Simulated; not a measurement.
Crystal: InGaN2.

```
CELL_PARAMETERS angstrom
3.39929 0.00000 0.00000
-1.69964 2.94387 0.00000
0.00000 0.00000 5.55161
ATOMIC_POSITIONS crystal
In 0.00000 0.00000 0.99840
Ga 0.66667 0.33333 0.49536
N 0.00000 0.00000 0.60222
N 0.66667 0.33333 0.14562
```

The cell comes from a database or a generator and needn't be the stable form of this composition.

Base run:

* Program: an electronic-structure code
* Functional: LDA
* Potentials or basis: all-electron LAPW, scalar-relativistic
* Cutoff: 394 eV
* Density cutoff: 1575 eV
* Basis error allowed: 0.002 eV/atom
* k mesh: 9 × 9 × 5
* Occupations: fermi-dirac, width 0.05 eV
* Spin: no spin polarisation

Its results: band gap on the k mesh 0.22 eV, direct; pressure -9.3 GPa; largest force 0.067 eV/Å.

Q: After a change of settings the same cell gave: band gap on the k mesh 0.56 eV, direct; pressure -4.8 GPa; largest force 0.055 eV/Å. Which change was it?
A. functional from LDA to PBEsol
B. functional from LDA to PBEsol; basis error allowed from 0.002 eV/atom to 0.001 eV/atom
C. functional from LDA to r2SCAN

A: C.

r2SCAN gives the wider gap, since meta-GGAs in the generalised Kohn-Sham scheme recover part of the derivative discontinuity.

Caveats: spin-orbit coupling is left out, which moves the levels of the heavy elements.

Not every run made on this cell is shown here.

Wall-clock times with 4 atoms in the input: LDA band structure, 37 s; PBEsol band structure, 38 s; r2SCAN band structure, 40 s; PBEsol single point, 43 s. They ran on 2 threads of AMD EPYC 7R43 (Zen 3) or Arm Neoverse V2. The times give a sense of scale, and aren't a controlled comparison. The hosts were shared, so the times are rough. The program was a development build.
